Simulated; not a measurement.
## How far is PAW off for IrW?

```
Ir W
1.0
     4.46947    0.00000    0.00000
     0.00000    2.77296    0.00000
     0.00000    0.00000    4.82512
Ir W
2 2
Direct
  0.25000 0.50000 0.32243
  0.75000 0.50000 0.67757
  0.25000 0.00000 0.82738
  0.75000 0.00000 0.17262
```

Atoms are numbered in the order listed.

The cell is the one relaxed in the Materials Project (mp-30744), not relaxed further here; entries there can be hypothetical.

Spin–orbit coupling is left out, though it moves levels of the heavy atoms by tenths of an eV or more.

Methods: DFT, r2SCAN, PAW with the program's default frozen-core files, scalar-relativistic; DFT, r2SCAN, all-electron LAPW, scalar-relativistic.

For PAW: a Γ-centred 8×13×8 k mesh, Fermi–Dirac smearing of 0.08 eV, cutoff 500 eV, no spin polarisation; the PAW files were made with PBE, and the program remakes their frozen cores for this functional. LAPW targets a basis error of 1 meV/atom. The runs share mesh, smearing and spin set-up. Plane-wave (PAW) pressures include the program's estimate of the Pulay term.

Stress and pressure are positive in compression.

Levels count from the Fermi level.

```
                      quantity     PAW    LAPW
                pressure (GPa)   -1.78   -1.61
               stress xx (GPa)   -2.39   -2.21
               stress yy (GPa)   -2.19   -2.03
               stress zz (GPa)   -0.76   -0.58
        force on Ir1, z (eV/Å)   0.044   0.047
         force on W3, z (eV/Å)  -0.023  -0.024
highest filled level at Y (eV)  -0.338  -0.337
  lowest empty level at Y (eV)   1.249   1.251
highest filled level at Γ (eV)  -0.074  -0.073
  lowest empty level at Γ (eV)   0.281   0.277
highest filled level at T (eV)  -0.701  -0.702
  lowest empty level at T (eV)   1.978   1.980
```

PAW's pressure differs from the LAPW value by -0.17 GPa.

Time and hardware: of two timed runs behind this (inputs of 4 atoms), the shorter took 86 s of wall time and the longer 8.3 min, on one thread (processor not recorded). The program was a development build.
